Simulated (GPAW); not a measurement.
Runs of GPAW 26.7.0 on GaSb. It takes space group F-43m (No. 216, cubic). Conventional cell: a = 6.118 Å, b = 6.118 Å, c = 6.118 Å, α = 90.00°, β = 90.00°, γ = 90.00°. Sb (site symmetry -43m) is surrounded by 4 Ga at 2.65 Å. Ga (site symmetry -43m) has 4 Sb at 2.65 Å as nearest neighbours. 

```csv
task,level,potentials or basis,cell,k mesh,cutoff (eV),smearing,fermi k mesh,convergence,displacement,relaxed first,mesh quality,gap on the mesh (eV),pressure (GPa),largest force (eV/Å)
single point,PBE,"GPAW PAW data sets (gpaw-data 1.2.1), pw",strain = 0.04,8 × 8 × 8,600,fermi-dirac 0.05 eV,-,-,-,-,not flagged,0.09,2.5,0.31
single point,PBE,"GPAW PAW data sets (gpaw-data 1.2.1), pw",strain = -0.04,8 × 8 × 8,600,fermi-dirac 0.05 eV,-,-,-,-,not flagged,0.09,2.5,0.31
single point,PBE,"GPAW PAW data sets (gpaw-data 1.2.1), pw",strain = -0.02,8 × 8 × 8,600,fermi-dirac 0.05 eV,-,-,-,-,not flagged,0.09,2.4,0.16
electron localisation function,BP86,"PAW data sets generated in the run's folder for this functional, pw",as given,4 × 4 × 4,510,fermi-dirac 0.01 eV,-,-,-,-,coarse,none,3.0,-
electron localisation function,TASK,"GPAW PAW data sets (gpaw-data 1.2.1), pw",as given,4 × 4 × 4,510,fermi-dirac 0.01 eV,-,-,-,-,coarse,0.88,3.3,-
single point,PBE,"GPAW PAW data sets (gpaw-data 1.2.1), pw",strain = 0.01,8 × 8 × 8,600,fermi-dirac 0.05 eV,-,-,-,-,not flagged,0.09,2.4,(a)
Fermi surface,BP86,"PAW data sets generated in the run's folder for this functional, pw",as given,4 × 4 × 4,510,fermi-dirac 0.01 eV,6 × 6 × 6,-,-,-,coarse,none,3.0,-
Born charges,TASK,"GPAW PAW data sets (gpaw-data 1.2.1), pw",atoms relaxed,4 × 4 × 4,510,fermi-dirac 0.01 eV,-,density=1e-06 eigenstates=1e-09,0.01,ions,coarse,0.88,3.3,-
```

Alike in all rows: no spin polarisation.

**Question.** Estimate the missing entries.

**Answer.** (a) 0.08.

Caveats: some runs use coarse meshes; spin-orbit coupling is left out, which moves the levels of the heavy elements (some runs); the density grid can change from cell to cell, which puts small steps into energies and stress (some runs); the cutoff is short for stress and forces, so pressures can be off by a GPa or more (some runs); this crystal is a semiconductor, whose small gap the functional closes, so the metal is an error of the method (some runs); the PAW data sets were made with another functional, which shifts forces and pressure a little (some runs); the cell is more than 3 GPa from zero pressure, which shifts response properties (some runs); the LO-TO splitting is left out (some runs).

A k mesh can miss the band edges, and the runs leave out spin-orbit coupling on Ga, Sb.

A gap of «none» marks a metal or a gap under the smearing width.

Time and hardware: 8 timed runs behind this needed 10 s to 25 min of wall time each (median 48 s), on one thread of various AMD EPYC and Arm Neoverse processors. The hosts were shared with other jobs.
